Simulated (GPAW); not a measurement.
Sn:

```
Sn
1.0
     4.45495    0.00000    0.00000
    -3.30667    2.98538    0.00000
    -0.57414   -1.49269    4.15799
Sn
2
Direct
  0.00000 0.00000 0.00000
  0.75000 0.25000 0.50000
```

```yaml
Program: GPAW 26.7.0
Task: relaxation of cell and atoms
Functional: LDA
Potentials_or_basis: the program's PAW data sets (release 1.2.1) made for this functional
Cutoff: 600 eV
Basis: pw
k_mesh: 7 × 7 × 7
Occupations: fermi-dirac, width 0.05 eV
Spin: no spin polarisation
```

At the start: pressure -3.3 GPa; volume 27.65 Å³/atom.

How do energy, volume and symmetry change on relaxing?

Over 6 steps the energy falls by 18.7 meV/atom and the volume is 25.96 Å³/atom (-6.1 %); space group I4_1/amd (No. 141, to 0.05 Å).

The path:
| step | energy change (eV) | largest force (eV/Å) | pressure (GPa) | volume (Å³) |
| --- | --- | --- | --- | --- |
| 1 | 0.0000 | 0.0000 | -3.27 | 55.30 |
| 2 | -0.0124 | 0.0000 | -2.72 | 54.64 |
| 3 | -0.0367 | 0.0000 | 0.30 | 51.66 |
| 4 | -0.0369 | 0.0000 | 0.00 | 51.92 |
| 5 | -0.0370 | 0.0000 | 0.00 | 51.92 |
| 6 | -0.0374 | 0.0000 | 0.00 | 51.93 |

Final structure:
```
CELL_PARAMETERS angstrom
4.35130 0.01857 0.00000
-3.21729 2.92970 0.00000
-0.56700 -1.47413 4.05457
ATOMIC_POSITIONS crystal
Sn 0.00000 0.00000 0.00000
Sn 0.75000 0.25000 0.50000
```

Caveat: the real-space grid changes only in steps as the cell moves.

Time and hardware: the LDA cell relaxation behind this (2 atoms in its input) took 3.1 min on one thread of Arm Neoverse V1. The host was shared with other jobs.
